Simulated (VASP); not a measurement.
# BP (P6_3mc) in VASP: a series of runs

One crystal, BP, is run at these levels: PBE; tasks: single point.

All numbers are computed with VASP 6.6.1; they aren't measurements. Logs are shortened: lines on timing, memory, paths and dates and some standing lists are left out, and cuts for length are marked.

## (1) Starting point

The structure is hexagonal, space group P6_3mc (No. 186). The conventional cell has a = 3.188 Å, b = 3.188 Å, c = 5.290 Å, α = 90.00°, β = 90.00°, γ = 120.00°. Around P (site symmetry 3m) lie 4 B at 1.96 to 1.98 Å. Around B (site symmetry 3m) lie 4 P at 1.96 to 1.98 Å.

Measurements of this composition are mostly on another form, of space group No. 216.

## (2) Single point, PBE

INCAR

```
SYSTEM = BP
PREC     = Accurate       ! precision mode
ENCUT    = 800            ! plane-wave cutoff, eV
EDIFF    = 1E-6           ! SCF threshold, eV
ISMEAR   = 0              ! smearing method
SIGMA    = 0.05           ! smearing width, eV
LREAL    = .FALSE.        ! projectors in reciprocal space
LASPH    = .TRUE.         ! aspherical terms in the spheres
NELM     = 100            ! most SCF steps
ALGO     = Normal         ! electronic algorithm
ISIF     = 2              ! what is computed and relaxed
LWAVE    = .FALSE.        ! write WAVECAR
LCHARG   = .FALSE.        ! write CHGCAR
GGA      = PE             ! functional
ADDGRID  = .FALSE.
```

KPOINTS

```
Automatic mesh
0
G
  5 5 3
  0 0 0
```

POSCAR

```
BP
1.0
    3.1883156361      0.0000000000      0.0000000000
   -1.5941578181      2.7611623362      0.0000000000
    0.0000000000      0.0000000000      5.2900735300
P B
2 2
Direct
    0.3333333333      0.6666666667      0.3745926600
    0.6666666667      0.3333333333      0.8745926600
    0.3333333333      0.6666666667      0.0004073400
    0.6666666667      0.3333333333      0.5004073400
```

Potentials or basis: VASP PAW PBE potentials, release 64 (P_h, B_h).

Launch:

```bash
$ cat potpaw_PBE.64/P_h/POTCAR potpaw_PBE.64/B_h/POTCAR > POTCAR
$ mpirun -np 1 vasp_std > vasp.out
```

OUTCAR:

```text
SYSTEM = BP
   PREC = Accurate
   ENCUT = 800
   EDIFF = 1E-6
   ISMEAR = 0
   LREAL = .FALSE.
   LASPH = .TRUE.
   NELM = 100
   ISIF = 2
   GGA = PE

 Found     10 irreducible k-points:

 Following reciprocal coordinates:
            Coordinates               Weight
  0.000000  0.000000  0.000000      1.000000
  0.200000  0.000000  0.000000      6.000000
  0.400000  0.000000  0.000000      6.000000
  0.200000  0.200000  0.000000      6.000000
  0.400000  0.200000  0.000000      6.000000
  0.000000  0.000000  0.333333      2.000000
   k-points           NKPTS =     10   k-points in BZ     NKDIM =     10   number of bands    NBANDS=     12
   number of dos      NEDOS =    301   number of ions     NIONS =      4
   total plane-waves  NPLWV =  45000
   dimension x,y,z NGX =    30 NGY =   30 NGZ =   50
   dimension x,y,z NGXF=    60 NGYF=   60 NGZF=  100
   ions per type =               2   2
   NGX,Y,Z   is equivalent  to a cutoff of  15.64, 15.64, 15.71 a.u.
   NGXF,Y,Z  is equivalent  to a cutoff of  31.29, 31.29, 31.43 a.u.
 SYSTEM =  BP
   PREC   = accura    normal or accurate (medium, high low for compatibility)
   ISTART =      0    job   : 0-new  1-cont  2-samecut
   ICHARG =      2    charge: 1-file 2-atom 10-const
   ISPIN  =      1    spin polarized calculation?
   LNONCOLLINEAR =      F non collinear calculations
   LSORBIT =      F    spin-orbit coupling
   LASPH  =      T    aspherical Exc in radial PAW
   ENCUT  =  800.0 eV  58.80 Ry    7.67 a.u.   7.35  7.35 12.20*2*pi/ulx,y,z
   NELM   =    100;   NELMIN=  2; NELMDL= -5     # of ELM steps
   EDIFF  = 0.1E-05   stopping-criterion for ELM
   LREAL  =      F    real-space projection
   EDIFFG = 0.1E-04   stopping-criterion for IOM
   NSW    =      0    number of steps for IOM
   IBRION =     -1    ionic relax: 0-MD 1-quasi-New 2-CG
   NFREE  =      0    steps in history (QN), initial steepest desc. (CG)
   ISIF   =      2    stress and relaxation
   ISYM   =      2    0-nonsym 1-usesym 2-fastsym
   POTIM  = 0.5000    time-step for ionic-motion
   TEBEG  =    0.0;   TEEND  =   0.0 temperature during run
   PSTRESS=    0.0 pullay stress
   NELECT =      16.0000    total number of electrons
   NUPDOWN=      -1.0000    fix difference up-down
   EMIN   =  10.00;   EMAX   =-10.00  energy-range for DOS
   EFERMI =   0.00;   METHOD = LEGACY
   ISMEAR =     0;   SIGMA  =   0.05  broadening in eV -4-tet -1-fermi 0-gaus
   EFERMI_NEDOS =   21; number of points for ismear=-14 and -15
   IALGO  =     38    algorithm
   IMIX   =      4    mixing-type and parameters
     AMIX     =   0.40;   BMIX     =  1.00
     AMIX_MAG =   1.60;   BMIX_MAG =  1.00
  volume/ion in A,a.u.               =      11.64        78.57
  Fermi-wavevector in a.u.,A,eV,Ry     =   1.146594  2.166749 17.887292  1.314679
  Thomas-Fermi vector in A             =   2.283278
   LORBIT       =      0    0 simple, 1 ext, 2 COOP (PROOUT), +10 PAW based schemes
   GGA     = PE    functional components
   LHFCALC =     F    Hartree Fock is set to
   AEXX    =    0.0000 exact exchange contribution
   IVDW    =     0    specifies the selected vdW correction
   LEPSILON=     F    determine dielectric tensor
   LRPA    =     F    only Hartree local field effects (RPA)
 non-spin polarized calculation
 Gauss-broadening in eV      SIGMA  =   0.05
  energy-cutoff  :      800.00
  volume of cell :       46.57
 maximum number of plane-waves:      2419
 NGX is ok and might be reduce to    30
   NGX = 15   NGY = 15   NGZ = 25

 number of electron      16.0000000 magnetization

 Free energy of the ion-electron system (eV)
  ---------------------------------------------------
  ext. energy  EPLUGINS =         0.00000000
  ---------------------------------------------------
  free energy    TOTEN  =       -25.74858380 eV

  energy without entropy =      -25.74858380  energy(sigma->0) =      -25.74858380

 E-fermi :   9.0938     XC(G=0): -11.0390

 val. band max:        8.8042102188   @ k =   0.0000   0.0000   0.0000
 cond. band min:      10.1329437676   @ k =   0.4000   0.0000   0.0000
 fundamental gap:      1.3287335488
 Fermi energy:         9.0938474042

 k-point     1 :       0.0000    0.0000    0.0000
  band No.  band energies     occupation
      1      -7.0082      2.00000
      2      -3.7694      2.00000
      3      -0.5744      2.00000
      4       6.6838      2.00000
      5       6.6838      2.00000
      6       8.3641      2.00000
      7       8.8042      2.00000
      8       8.8042      2.00000
      9      11.5498      0.00000
     10      11.5498      0.00000
     11      12.0041      0.00000
     12      12.0190      0.00000

 k-point     2 :       0.2000    0.0000    0.0000
  band No.  band energies     occupation
      1      -6.3649      2.00000
      2      -3.1805      2.00000
      3      -0.0458      2.00000
      4       3.7470      2.00000
      5       5.6473      2.00000
      6       6.2090      2.00000
      7       7.4166      2.00000
      8       7.8688      2.00000
      9      10.9606      0.00000
     10      12.6437      0.00000
     11      12.8950      0.00000
     12      14.1189      0.00000

 k-point     3 :       0.4000    0.0000    0.0000
  band No.  band energies     occupation
      1      -4.5825      2.00000
      2      -2.0578      2.00000
      3       0.0310      2.00000
      4       1.9146      2.00000
      5       2.5535      2.00000
      6       4.5911      2.00000
      7       5.2139      2.00000
      8       6.8684      2.00000
      9      10.1329      0.00000
     10      12.6693      0.00000
     11      13.3210      0.00000
     12      13.6304      0.00000

 k-point     4 :       0.2000    0.2000    0.0000
  band No.  band energies     occupation
      1      -5.1292      2.00000
      2      -2.1851      2.00000
      3       0.5212      2.00000
      4       2.1608      2.00000
      5       3.2058      2.00000
      6       4.0584      2.00000
      7       5.8493      2.00000
      8       6.0849      2.00000
      9      11.4729      0.00000
     10      13.1921      0.00000
     11      13.8624      0.00000
     12      14.2756      0.00000

 k-point     5 :       0.4000    0.2000    0.0000
  band No.  band energies     occupation
      1      -3.3970      2.00000
      2      -2.2768      2.00000
      3       0.6148      2.00000
      4       1.7167      2.00000
      5       2.1077      2.00000
      6       3.1536      2.00000
      7       4.3932      2.00000
      8       4.8782      2.00000
      9      10.4572      0.00000
     10      13.2296      0.00000
     11      15.1842      0.00000
     12      16.1786      0.00000

 k-point     6 :       0.0000    0.0000    0.3333
  band No.  band energies     occupation
      1      -6.5194      2.00000
      2      -5.1310      2.00000
      3       1.6807      2.00000
      4       5.5459      2.00000
      5       7.0673      2.00000
      6       7.0673      2.00000
      7       8.0580      2.00000
      8       8.0580      2.00000
      9      12.2644      0.00000
     10      12.2922      0.00000
     11      12.2922      0.00000
     12      12.6387      0.00000

 [... further k-points ...]

------------------------ aborting loop because EDIFF is reached ----------------------------------------

  FORCE on cell =-STRESS in cart. coord.  units (eV):
  Direction    XX          YY          ZZ          XY          YZ          ZX
  --------------------------------------------------------------------------------------
  -------------------------------------------------------------------------------------
  Total        0.5654939      0.5654939      0.2865253     -0.0000000      0.0000000      0.0000000
  in kB       19.4546568     19.4546568      9.8573130     -0.0000000      0.0000000      0.0000000
  external PRESSURE =      16.2555422 kB  Pullay stress =       0.0000000 kB

 VOLUME and BASIS-vectors are now :
 -----------------------------------------------------------------------------
  energy-cutoff  :      800.00
  volume of cell :       46.57
      direct lattice vectors                 reciprocal lattice vectors
     3.188315636  0.000000000  0.000000000     0.313645233  0.181083160  0.000000000
    -1.594157818  2.761162336  0.000000000     0.000000000  0.362166319  0.000000000
     0.000000000  0.000000000  5.290073530     0.000000000  0.000000000  0.189033289

 POSITION                                       TOTAL-FORCE (eV/Angst)
 -----------------------------------------------------------------------------------
     -0.00000      1.84077      1.98162         0.000000      0.000000      0.024471
      1.59416      0.92039      4.62666         0.000000     -0.000000      0.024471
     -0.00000      1.84077      0.00215         0.000000     -0.000000     -0.024471
      1.59416      0.92039      2.64719        -0.000000      0.000000     -0.024471
 -----------------------------------------------------------------------------------
    total drift:                               -0.000000     -0.000000     -0.000296

  FREE ENERGIE OF THE ION-ELECTRON SYSTEM (eV)
  ---------------------------------------------------
  free  energy   TOTEN  =       -25.7485837964 eV

  energy  without entropy=      -25.7485837964  energy(sigma->0) =      -25.74858380
```

Run time: 21 s. Hardware: 1 thread of Intel Xeon Platinum 8375C at 2.90GHz (Ice Lake), shared host; peak memory 0.19 GiB.

These settings aren't checked as converged: the numbers below hold their error.

Results:

| Property | Result |
| --- | --- |
| Free energy | -25.7486 eV |
| Largest force | 0.024 eV/Å |
| Band gap on the k mesh | 1.33 eV, indirect (least direct gap 2.75 eV) |

Caveat: the k mesh is coarse (spacing up to 0.46 Å⁻¹), so the values aren't converged; the cutoff is under 1.25 times the usual one of these potentials, so pressure, stress and relaxed cells hold a basis-set (Pulay) error; an odd mesh through Γ misses points on the zone boundary, where band edges often lie.

## (3) Single point, PBE

Edit INCAR of step 2 so:

```diff
@@ -5,3 +5,3 @@
 ISMEAR   = 0              ! smearing method
-SIGMA    = 0.05           ! smearing width, eV
+SIGMA    = 0.5            ! smearing width, eV
 LREAL    = .FALSE.        ! projectors in reciprocal space
```

KPOINTS is that of step 2.

POSCAR is that of step 2.

Potentials or basis: VASP PAW PBE potentials, release 64 (P_h, B_h).

Launch:

```bash
$ cat potpaw_PBE.64/P_h/POTCAR potpaw_PBE.64/B_h/POTCAR > POTCAR
$ mpirun -np 1 vasp_std > vasp.out
```

It took 20 s on 1 thread of Intel Xeon Platinum 8375C at 2.90GHz (Ice Lake), shared host; peak memory 0.19 GiB.

These settings aren't checked as converged: the numbers below hold their error.

What came out:

```yaml
Free_energy: -25.7494 eV
Largest_force: 0.019 eV/Å
Band_gap_on_the_k_mesh: 1.33 eV, indirect (least direct gap 2.75 eV)
```

Caveat: the k mesh is coarse (spacing up to 0.46 Å⁻¹), so the values aren't converged; the cutoff is under 1.25 times the usual one of these potentials, so pressure, stress and relaxed cells hold a basis-set (Pulay) error; an odd mesh through Γ misses points on the zone boundary, where band edges often lie.

## (4) Single point, PBE

Edit INCAR of step 3 so:

```diff
@@ -5,3 +5,3 @@
 ISMEAR   = 0              ! smearing method
-SIGMA    = 0.5            ! smearing width, eV
+SIGMA    = 0.2            ! smearing width, eV
 LREAL    = .FALSE.        ! projectors in reciprocal space
```

KPOINTS is that of step 3.

POSCAR is that of step 3.

Launch:

```bash
$ cat potpaw_PBE.64/P_h/POTCAR potpaw_PBE.64/B_h/POTCAR > POTCAR
$ mpirun -np 1 vasp_std > vasp.out
```

Run time: 24 s. Hardware: 1 thread of Intel Xeon Platinum 8375C at 2.90GHz (Ice Lake), shared host; peak memory 0.19 GiB.

These settings aren't checked as converged: the numbers below hold their error.

Results:

- Free energy: -25.7486 eV
- Largest force: 0.024 eV/Å
- Band gap on the k mesh: 1.33 eV, indirect (least direct gap 2.75 eV)

Caveat: the k mesh is coarse (spacing up to 0.46 Å⁻¹), so the values aren't converged; the cutoff is under 1.25 times the usual one of these potentials, so pressure, stress and relaxed cells hold a basis-set (Pulay) error; an odd mesh through Γ misses points on the zone boundary, where band edges often lie.

## (5) Single point, PBE

Edit INCAR of step 4 so:

```diff
@@ -5,3 +5,3 @@
 ISMEAR   = 0              ! smearing method
-SIGMA    = 0.2            ! smearing width, eV
+SIGMA    = 0.01           ! smearing width, eV
 LREAL    = .FALSE.        ! projectors in reciprocal space
```

KPOINTS is that of step 4.

POSCAR is that of step 4.

Potentials or basis: VASP PAW PBE potentials, release 64 (P_h, B_h).

Launch:

```bash
$ cat potpaw_PBE.64/P_h/POTCAR potpaw_PBE.64/B_h/POTCAR > POTCAR
$ mpirun -np 1 vasp_std > vasp.out
```

OUTCAR:

```text
SYSTEM = BP
   PREC = Accurate
   ENCUT = 800
   EDIFF = 1E-6
   ISMEAR = 0
   LREAL = .FALSE.
   LASPH = .TRUE.
   NELM = 100
   ISIF = 2
   GGA = PE

 Found     10 irreducible k-points:

 Following reciprocal coordinates:
            Coordinates               Weight
  0.000000  0.000000  0.000000      1.000000
  0.200000  0.000000  0.000000      6.000000
  0.400000  0.000000  0.000000      6.000000
  0.200000  0.200000  0.000000      6.000000
  0.400000  0.200000  0.000000      6.000000
[... 171 lines left out ...]
  Direction    XX          YY          ZZ          XY          YZ          ZX
  --------------------------------------------------------------------------------------
  -------------------------------------------------------------------------------------
  Total        0.5654939      0.5654939      0.2865253     -0.0000000      0.0000000     -0.0000000
  in kB       19.4546568     19.4546568      9.8573128     -0.0000000      0.0000000     -0.0000000
  external PRESSURE =      16.2555421 kB  Pullay stress =       0.0000000 kB

 VOLUME and BASIS-vectors are now :
 -----------------------------------------------------------------------------
  energy-cutoff  :      800.00
  volume of cell :       46.57
      direct lattice vectors                 reciprocal lattice vectors
     3.188315636  0.000000000  0.000000000     0.313645233  0.181083160  0.000000000
    -1.594157818  2.761162336  0.000000000     0.000000000  0.362166319  0.000000000
     0.000000000  0.000000000  5.290073530     0.000000000  0.000000000  0.189033289

 POSITION                                       TOTAL-FORCE (eV/Angst)
 -----------------------------------------------------------------------------------
     -0.00000      1.84077      1.98162        -0.000000      0.000000      0.024471
      1.59416      0.92039      4.62666         0.000000     -0.000000      0.024471
     -0.00000      1.84077      0.00215        -0.000000      0.000000     -0.024471
      1.59416      0.92039      2.64719         0.000000     -0.000000     -0.024471
 -----------------------------------------------------------------------------------
    total drift:                               -0.000000     -0.000000     -0.000296

  FREE ENERGIE OF THE ION-ELECTRON SYSTEM (eV)
  ---------------------------------------------------
  free  energy   TOTEN  =       -25.7485837963 eV

  energy  without entropy=      -25.7485837963  energy(sigma->0) =      -25.74858380
```

stdout:

```text
POSCAR found type information on POSCAR P B
 POSCAR found :  2 types and       4 ions
 scaLAPACK will be used
 LDA part: xc-table for (Slater+PW92), standard interpolation
 POSCAR, INCAR and KPOINTS ok, starting setup
 FFT: planning ... GRIDC
 FFT: planning ... GRID_SOFT
 FFT: planning ... GRID
 WAVECAR not read
 entering main loop
```

Run time: 16 s. Hardware: 1 thread of Intel Xeon Platinum 8375C at 2.90GHz (Ice Lake), shared host; peak memory 0.19 GiB.

The run converged, but some of its settings lie outside the range that counts as converged, so its numbers aren't taken as properties of the crystal.

Results:

```
Free energy            : -25.7486 eV
Largest force          : 0.024 eV/Å
Band gap on the k mesh : 1.33 eV, indirect (least direct gap 2.75 eV)
```

Caveat: the k mesh is coarse (spacing up to 0.46 Å⁻¹), so the values aren't converged; the cutoff is under 1.25 times the usual one of these potentials, so pressure, stress and relaxed cells hold a basis-set (Pulay) error; an odd mesh through Γ misses points on the zone boundary, where band edges often lie.

## (6) The reference run

An earlier run on the cell as given: functional PBE; potentials or basis VASP PAW PBE potentials, release 64 (P, B); cutoff 520 eV; k mesh 10 × 10 × 5; occupations fermi-dirac, width 0.05 eV; no spin polarisation.

- Pressure: 1.4 GPa
- Largest force: 0.004 eV/Å
- Band gap on the k mesh: 1.16 eV, indirect (least direct gap 2.74 eV)
